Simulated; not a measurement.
The cell is COD entry 9004160, as deposited and not checked against the literature; nothing was relaxed. The listed cell was then made from it by scaling, straining or moving an atom.

SnPd3: DFT, PBEsol, all-electron PAW with datasets made for the crystal, scalar-relativistic. What sets it apart from a plain run of this crystal: equal xy, yz and zx engineering shear strains of +2 %.

Command: `dft run input.yaml --threads 1 --pin off --max-ram 4096MiB --backend cpu --events-out ev --progress --plain --runs-dir out` The run took 62 s on 1 thread of Arm Neoverse V1, with other jobs on the host, peak memory 0.98 GiB.

```yaml
crystal:
  lattice:
    - [3.967, 0.03967, 0.03967]
    - [0.03967, 3.967, 0.03967]
    - [0.03967, 0.03967, 3.967]
  atoms:
    - { symbol: Sn, position: [0.0, 0.0, 0.0] }
    - { symbol: Pd, position: [0.5, 0.5, 0.0] }
    - { symbol: Pd, position: [0.0, 0.5, 0.5] }
    - { symbol: Pd, position: [0.5, 0.0, 0.5] }
kpoints:
  mp_grid: { grid: [8, 8, 8] }
scf:
  occupations: { method: fermi_dirac, width: 0.05 }
hamiltonian:
  xc: pbesol
  pseudopotentials: { kind: all_electron, datasets: crystal }
output:
  forces: true
  stress: true
  eigenvalues: true
  efg: { contact_densities: true }
```

Output (standing set-up lines are left out):

```
hamiltonian.pseudopotentials.datasets: crystal makes datasets for this crystal and solves the spheres of its atoms anew in each pass: cutoff 260.0 eV, the density's 1040.0 eV; for an error of 0.50 meV an atom under PBE, 2.0 meV for the cell; an energy difference from a run of another recipe may be off by several times the error for the cell, under r2SCAN by more, where some 0.1 meV an atom stays at smaller errors; Pd in spheres of 1.376 Å, 18 of its electrons in bands; Sn in spheres of 1.376 Å, 22 of its electrons in bands
Pseudopotential: Sn, paw, valence charge 22, recommended cutoff 260 eV (normal), Koelling and Harmon's equation, gaussian nucleus
Crystal: 4 atoms, lattice volume = 62.410 Å³
Basis set: ecut = 260 eV, 607 PW (Γ), exchange–correlation on 48×48×48 points (8 copies of the dense FFT grid, shifted against one another)
Bands: 46, of which v1, the nominal top of the filled ones, is band 38 counted from 1 (37 counted from 0)
Symmetry: 12 space group operations
Space group: R-3m (ITA 166), of the structure as read, at distance tolerance 4.0e-5 Å
k-points: 65 of 512
Non-local potential: Sn, projectors of the file, l = 0: 3, l = 1: 3, l = 2: 2
Non-local potential: Pd, projectors of the file, l = 0: 2, l = 1: 2, l = 2: 2
iter 1 solved again at ethr=4.38e-3 eV; its pass at ethr=1.00e-1 eV (dr2=3.33e0 eV) is discarded
SCF iter   1: F=—  HF=-579739.412491 eV  |F-HF|=—  |Δ(HF+E_count)|=         —  Δρ=7.58e-2  dr2=3.52e0  ethr=4.38e-3  ⟨swp⟩=3.2  Hψ=14434  notcnv=0
preconditioner: auto → Kerker (q_TF=auto, 2.819 Å⁻¹)  [metal: Δε(μ)=0.030 eV  Ē_g=13.195 eV  σ=0.050 eV  W_gap=0.15  n_scr=26 (ndim 8)  ℏωp=31.2 eV  f_vac=0.000  D(μ)=1.29/eV (n_scr^D=6)]
SCF iter   2: F=—  HF=-579738.864310 eV  |F-HF|=—  |Δ(HF+E_count)|=   5.48e-1  Δρ=3.15e-2  dr2=6.53e-1  ethr=4.38e-3  ⟨swp⟩=2.0  Hψ=5981  notcnv=0
SCF iter   3: F=—  HF=-579738.627937 eV  |F-HF|=—  |Δ(HF+E_count)|=   2.36e-1  Δρ=1.22e-2  dr2=1.08e-1  ethr=8.59e-4  ⟨swp⟩=2.1  Hψ=5985  notcnv=0  defer=3
SCF iter   4: F=—  HF=-579738.647117 eV  |F-HF|=—  |Δ(HF+E_count)|=   1.92e-2  Δρ=1.10e-2  dr2=1.02e-1  ethr=1.42e-4  ⟨swp⟩=3.0  Hψ=7772  notcnv=0
SCF iter   5: F=—  HF=-579738.663479 eV  |F-HF|=—  |Δ(HF+E_count)|=   1.64e-2  Δρ=6.38e-3  dr2=3.83e-2  ethr=1.34e-4  ⟨swp⟩=2.1  Hψ=5984  notcnv=0  defer=1
SCF iter   6: F=—  HF=-579738.656035 eV  |F-HF|=—  |Δ(HF+E_count)|=   7.44e-3  Δρ=2.49e-3  dr2=4.17e-3  ethr=5.04e-5  ⟨swp⟩=3.0  Hψ=6684  notcnv=0
SCF iter   7: F=—  HF=-579738.658480 eV  |F-HF|=—  |Δ(HF+E_count)|=   2.44e-3  Δρ=2.10e-3  dr2=2.68e-3  ethr=5.49e-6  ⟨swp⟩=3.0  Hψ=6423  notcnv=0
iter 8 solved again at ethr=3.37e-7 eV; its pass at ethr=3.52e-6 eV (dr2=2.56e-4 eV) is discarded
SCF iter   8: F=—  HF=-579738.658078 eV  |F-HF|=—  |Δ(HF+E_count)|=   4.02e-4  Δρ=6.50e-4  dr2=2.55e-4  ethr=3.37e-7  ⟨swp⟩=3.0  Hψ=11985  notcnv=0
SCF iter   9: F=—  HF=-579738.658031 eV  |F-HF|=—  |Δ(HF+E_count)|=   4.75e-5  Δρ=2.39e-4  dr2=3.55e-5  ethr=3.35e-7  ⟨swp⟩=2.2  Hψ=5488  notcnv=0  defer=1
SCF iter  10: F=—  HF=-579738.658022 eV  |F-HF|=—  |Δ(HF+E_count)|=   8.80e-6  Δρ=4.82e-5  dr2=1.80e-6  ethr=4.67e-8  ⟨swp⟩=3.0  Hψ=6135  notcnv=0
SCF iter  11: F=—  HF=-579738.658022 eV  |F-HF|=—  |Δ(HF+E_count)|=   3.77e-7  Δρ=1.18e-5  dr2=1.39e-7  ethr=2.37e-9  ⟨swp⟩=2.8  Hψ=5603  notcnv=0
SCF iter  12: F=-579738.658022 eV  HF=-579738.658022 eV  |F-HF|=6.05e-9  |Δ(HF+E_count)|=   3.07e-8  Δρ=3.58e-6  dr2=7.73e-9  ethr=1.83e-10  ⟨swp⟩=3.0  Hψ=6611  notcnv=0
SCF 1 converged in 12 iterations: F = -579738.658041 eV  dr2 = 7.73e-9
  Residual-converged pass: ⟨swp⟩=3.5  Hψ=5420  notcnv=0  max |occ|·‖R‖ = 6.6e-6 eV (tolerance 6.7e-6 eV)  dr2=7.68e-9  dr2_onsite=5.35e-9  max |Δocc| = 1.5e-10
  greatest PAW one-centre occupation: 1.006 electrons in one spin orbital (limit 2), on the Pd atom at site 3 (counted from 0), in its partial waves of l = 0
SCF converged after 12 iterations
Free energy (F): -579738.658041 eV
Harris-Foulkes:  -579738.658041 eV  (|F-HF|=6.05e-9)
Internal energy: -579738.650226 eV  (E = F + TS)
E sigma→0 (E₀):  -579738.654134 eV
Entropy (-TS):   -0.007815 eV (-1.954 meV/atom)
Past the cutoff: the bands carry plane waves up to 1.75 times it, of which those up to 1.5 times it add -0.000418 eV an atom, each by itself; the spheres take 0.000522 eV an atom off the energy for waves past 1.75 times it
By the cutoff:   a pressure is off by up to 0.010 GPa (1.2 times the spheres' own share and the shells' term, over an atom's volume, and 0.004 GPa: a bound that held against runs at twice the plane waves)
Past the cutoffs: a stress includes -0.0006 GPa for waves and charges beyond them, in addition to the slope of what the spheres take
In the spheres:  the bands' charges fall short by 1.4e-6 e at most (sound up to 1e-3)
Fermi energy:    21.633965 eV
--- Per-component energies (eV) ---
  The terms above E_closure are by the made datasets' own strengths, without shells solved beside the bands.
--- Forces (eV/Å), atoms counted from 1 ---
  atom   1  Sn    -0.00000000    -0.00000000     0.00000000
  atom   2  Pd    -0.00000000    -0.00000000    -0.00000000
  atom   3  Pd    -0.00000000     0.00000000    -0.00000000
  atom   4  Pd    -0.00000000    -0.00000000     0.00000000
  max |Σ_I F_I| component: 4.68e-29 eV/Å
--- Stress (GPa, compression-positive) ---
        1.192720      -1.716356      -1.716356
       -1.716356       1.192720      -1.716356
       -1.716356      -1.716356       1.192720
  P = ⅓ Tr σ = 1.1927 GPa (11.927 kbar)
--- PAW observables at the nuclei: V_zz in 10²¹ V/m², potentials from the cell's mean, atoms counted from 1 ---
  atom   1  Sn V_zz =    +3.181774   η = 0.0000   by run symmetry: allowed
            electrostatic potential = -8180.510827 V   contact ρ = 1234457.483895 e/Å³
  atom   2  Pd V_zz =    -8.376852   η = 0.0218   by run symmetry: allowed
            electrostatic potential = -7253.883408 V   contact ρ = 864341.479673 e/Å³
  atom   3  Pd V_zz =    -8.376852   η = 0.0218   by run symmetry: allowed
            electrostatic potential = -7253.883408 V   contact ρ = 864341.479669 e/Å³
  atom   4  Pd V_zz =    -8.376852   η = 0.0218   by run symmetry: allowed
            electrostatic potential = -7253.883408 V   contact ρ = 864341.479670 e/Å³
--- Band table (eV; the first three rows and the last of 65) ---
  k-point 0: bands = ["-107.4762", "-63.3212", "-63.3126", "-63.3126", "-62.5160", "-62.4727", "-62.4727", "-28.3904", "-28.3904", "-28.3898", "-28.2938", "-28.2843", "-28.2843", "-28.1171", "-28.0994", "-28.0994", "0.2969", "0.2969", "0.3106", "0.3169", "0.3169", "11.1189", "16.1049", "17.0577", "17.0676", "17.0676", "17.1324", "17.1324", "19.3204", "19.5289", "19.5289", "20.5856", "20.5856", "21.0891", "21.3197", "21.3197", "21.4170", "21.5720", "21.5720", "21.5770", "25.8259"]
  k-point 1: bands = ["-107.4762", "-63.3212", "-63.3126", "-63.3126", "-62.5145", "-62.4741", "-62.4727", "-28.3868", "-28.3855", "-28.3827", "-28.2956", "-28.2850", "-28.2847", "-28.1214", "-28.1065", "-28.1024", "0.2988", "0.3031", "0.3118", "0.3180", "0.3185", "11.2746", "16.2099", "16.9550", "17.0978", "17.1547", "17.1599", "17.2022", "19.1356", "19.2872", "19.4231", "20.2829", "20.5796", "20.8698", "20.8801", "20.9572", "20.9993", "21.5724", "22.3227", "22.3388", "26.2422"]
  k-point 2: bands = ["-107.4762", "-63.3212", "-63.3128", "-63.3126", "-62.5103", "-62.4781", "-62.4727", "-28.3780", "-28.3718", "-28.3629", "-28.3016", "-28.2866", "-28.2861", "-28.1357", "-28.1221", "-28.1097", "0.3035", "0.3138", "0.3175", "0.3224", "0.3225", "11.7203", "16.3281", "16.6641", "17.1803", "17.2337", "17.2423", "17.5392", "18.8250", "18.9239", "19.2348", "19.5092", "20.3687", "20.4033", "20.4238", "20.5025", "20.7302", "21.5710", "23.5129", "23.5357", "26.2870"]
  k-point 64: bands = ["-107.4762", "-63.3212", "-63.3127", "-63.3127", "-62.4909", "-62.4850", "-62.4850", "-28.4178", "-28.4178", "-28.4028", "-28.3602", "-28.2255", "-28.2009", "-28.2009", "-28.0704", "-28.0704", "0.2961", "0.3021", "0.3021", "0.3591", "0.3591", "13.0396", "16.8556", "16.9613", "16.9613", "18.3725", "18.3725", "18.5881", "18.8763", "19.0513", "19.0513", "19.4647", "19.6804", "19.6804", "19.8546", "19.8546", "21.1622", "21.1622", "21.3229", "22.1611", "22.5684"]
```

Spin polarisation is left out, and whether a magnetic state lies lower isn't shown here.
